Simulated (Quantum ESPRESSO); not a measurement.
# SrFeO3 (Pm-3m) in Quantum ESPRESSO: settings compared, part 2 of 3

Quantum ESPRESSO 7.5.

## Step 5: Single point, LDA, collinear spin, ferromagnetic start, 11.00 Å³/atom

The input, pw.in:

```
&CONTROL
  calculation = 'scf'
  prefix = 'pwscf'
  outdir = './tmp'
  pseudo_dir = './pseudo'
  tprnfor = .true.
  tstress = .true.
  disk_io = 'nowf'
/
&SYSTEM
  ibrav = 0
  nat = 5
  ntyp = 3
  ecutwfc = 56
  ecutrho = 448
  nbnd = 34
  occupations = 'smearing'
  smearing = 'fd'
  degauss = 0.00367493
  nspin = 2
  starting_magnetization(1) = 0
  starting_magnetization(2) = 0.1875
  starting_magnetization(3) = 0
/
&ELECTRONS
  conv_thr = 1d-09
  electron_maxstep = 120
  mixing_beta = 0.3
/
ATOMIC_SPECIES
Sr    87.6200 sr_lda_v1.uspp.F.UPF
Fe    55.8450 fe_lda_v1.5.uspp.F.UPF
O     15.9990 o_lda_v1.2.uspp.F.UPF
CELL_PARAMETERS angstrom
   3.8031162822    0.0000000000    0.0000000000
   0.0000000000    3.8031162822    0.0000000000
   0.0000000000    0.0000000000    3.8031162822
ATOMIC_POSITIONS crystal
Sr     0.0000000000    0.0000000000    0.0000000000
Fe     0.5000000000    0.5000000000    0.5000000000
O      0.5000000000    0.5000000000    0.0000000000
O      0.5000000000    0.0000000000    0.5000000000
O      0.0000000000    0.5000000000    0.5000000000
K_POINTS automatic
7 7 7 0 0 0
```

Launch:

```sh
$ OMP_NUM_THREADS=1 mpirun -n 2 pw.x -nk 2 -in pw.in > pw.out
```

Run time: 40 s. Hardware: 2 MPI ranks of Arm Neoverse V2, shared host; peak memory 0.4 GiB.

The run converged. Its results:

```
Free energy                                           : -5683.4655 eV
Pressure                                              : -9.3 GPa
Band gap on the k mesh                                : none (metal or under the smearing width)
Net moment                                            : 3.22 μB per cell
Absolute moment                                       : 3.29 μB per cell
Site moments                                          : Sr +0.01; Fe +2.46; O +0.15 μB
Valence electrons inside the program's atomic spheres : Sr 7.50; Fe 12.84; O 5.21
```

Caveat: a cell with one magnetic atom can't hold antiferromagnetic order, which such compounds often take; semilocal functionals often make such compounds metallic where correlation or magnetic order opens a gap, which also shifts bond lengths.

## Step 6: Single point, LDA, collinear spin, ferromagnetic start, 11.23 Å³/atom

Edit pw.in of step 5 so:

```diff
@@ -34,5 +34,5 @@
 CELL_PARAMETERS angstrom
-   3.8031162822    0.0000000000    0.0000000000
-   0.0000000000    3.8031162822    0.0000000000
-   0.0000000000    0.0000000000    3.8031162822
+   3.8288137933    0.0000000000    0.0000000000
+   0.0000000000    3.8288137933    0.0000000000
+   0.0000000000    0.0000000000    3.8288137933
 ATOMIC_POSITIONS crystal
```

Potentials or basis: GBRV 1.5 LDA.

Launch:

```sh
$ OMP_NUM_THREADS=1 mpirun -n 2 pw.x -nk 2 -in pw.in > pw.out
```

Wall time 46 s (2 MPI ranks of Arm Neoverse V2, shared host); peak memory 0.4 GiB.

Results (log left out):

```yaml
Free_energy: -5683.3911 eV
Pressure: -12.2 GPa
Band_gap_on_the_k_mesh: none (metal or under the smearing width)
Net_moment: 3.26 μB per cell
Absolute_moment: 3.33 μB per cell
Site_moments: Sr +0.01; Fe +2.50; O +0.15 μB
Valence_electrons_inside_the_program's_atomic_spheres: Sr 7.52; Fe 12.86; O 5.23
```

Caveat: a cell with one magnetic atom can't hold antiferromagnetic order, which such compounds often take; semilocal functionals often make such compounds metallic where correlation or magnetic order opens a gap, which also shifts bond lengths.

## Step 7: Single point, LDA, collinear spin, ferromagnetic start, 11.45 Å³/atom

Edit pw.in of step 6 so:

```diff
@@ -34,5 +34,5 @@
 CELL_PARAMETERS angstrom
-   3.8288137933    0.0000000000    0.0000000000
-   0.0000000000    3.8288137933    0.0000000000
-   0.0000000000    0.0000000000    3.8288137933
+   3.8541709150    0.0000000000    0.0000000000
+   0.0000000000    3.8541709150    0.0000000000
+   0.0000000000    0.0000000000    3.8541709150
 ATOMIC_POSITIONS crystal
```

Launch:

```sh
$ OMP_NUM_THREADS=1 mpirun -n 2 pw.x -nk 2 -in pw.in > pw.out
```

Run time: 46 s. Hardware: 2 MPI ranks of Arm Neoverse V2, shared host; peak memory 0.42 GiB.

Results (log left out):

```yaml
Free_energy: -5683.2989 eV
Pressure: -14.3 GPa
Band_gap_on_the_k_mesh: none (metal or under the smearing width)
Net_moment: 3.39 μB per cell
Absolute_moment: 3.45 μB per cell
Site_moments: Sr +0.01; Fe +2.60; O +0.16 μB
Valence_electrons_inside_the_program's_atomic_spheres: Sr 7.54; Fe 12.89; O 5.25
```

Caveat: a cell with one magnetic atom can't hold antiferromagnetic order, which such compounds often take; semilocal functionals often make such compounds metallic where correlation or magnetic order opens a gap, which also shifts bond lengths.

## Step 8: Single point, LDA, collinear spin, ferromagnetic start, 11.67 Å³/atom

Edit pw.in of step 7 so:

```diff
@@ -34,5 +34,5 @@
 CELL_PARAMETERS angstrom
-   3.8541709150    0.0000000000    0.0000000000
-   0.0000000000    3.8541709150    0.0000000000
-   0.0000000000    0.0000000000    3.8541709150
+   3.8791987002    0.0000000000    0.0000000000
+   0.0000000000    3.8791987002    0.0000000000
+   0.0000000000    0.0000000000    3.8791987002
 ATOMIC_POSITIONS crystal
```

Launch:

```sh
$ OMP_NUM_THREADS=1 mpirun -n 2 pw.x -nk 2 -in pw.in > pw.out
```

It took 49 s on 2 MPI ranks of Arm Neoverse V2, shared host; peak memory 0.42 GiB.

Results (log left out):

* Free energy: -5683.1951 eV
* Pressure: -15.6 GPa
* Band gap on the k mesh: none (metal or under the smearing width)
* Net moment: 3.62 μB per cell
* Absolute moment: 3.66 μB per cell
* Site moments: Sr +0.01; Fe +2.76; O +0.18 μB
* Valence electrons inside the program's atomic spheres: Sr 7.56; Fe 12.91; O 5.27

Caveat: a cell with one magnetic atom can't hold antiferromagnetic order, which such compounds often take; semilocal functionals often make such compounds metallic where correlation or magnetic order opens a gap, which also shifts bond lengths.

## Step 9: Single point, LDA, collinear spin, ferromagnetic start, 11.90 Å³/atom

Edit pw.in of step 8 so:

```diff
@@ -34,5 +34,5 @@
 CELL_PARAMETERS angstrom
-   3.8791987002    0.0000000000    0.0000000000
-   0.0000000000    3.8791987002    0.0000000000
-   0.0000000000    0.0000000000    3.8791987002
+   3.9039076383    0.0000000000    0.0000000000
+   0.0000000000    3.9039076383    0.0000000000
+   0.0000000000    0.0000000000    3.9039076383
 ATOMIC_POSITIONS crystal
```

Potentials or basis: GBRV 1.5 LDA.

Launch:

```sh
$ OMP_NUM_THREADS=1 mpirun -n 2 pw.x -nk 2 -in pw.in > pw.out
```

It took 54 s on 2 MPI ranks of Arm Neoverse V2, shared host; peak memory 0.42 GiB.

Results (log left out):

```yaml
Free_energy: -5683.0814 eV
Pressure: -17.3 GPa
Band_gap_on_the_k_mesh: none (metal or under the smearing width)
Net_moment: 3.75 μB per cell
Absolute_moment: 3.78 μB per cell
Site_moments: Sr +0.01; Fe +2.85; O +0.18 μB
Valence_electrons_inside_the_program's_atomic_spheres: Sr 7.58; Fe 12.94; O 5.29
```

Caveat: a cell with one magnetic atom can't hold antiferromagnetic order, which such compounds often take; semilocal functionals often make such compounds metallic where correlation or magnetic order opens a gap, which also shifts bond lengths.

## Step 10: Equation of state, LDA, collinear spin, ferromagnetic start

Potentials or basis: GBRV 1.5 LDA.

No new run: the results of the series are fitted here.

Results:

```
Equilibrium volume : 10.47 Å³/atom (rough: see the caveat)
Bulk modulus       : 231 GPa (rough)
```

Energy against volume, from the lowest point:
```csv
volume (Å³/atom),energy (meV/atom)
10.552,0.00
10.777,5.60
11.001,16.10
11.226,30.99
11.450,49.43
11.675,70.18
11.899,92.92
```

Caveat: the fit is doubtful: noisy points or a state that changes with volume; the minimum lies near or beyond the end of the volumes run.

(Continued in part 3 of 3.)
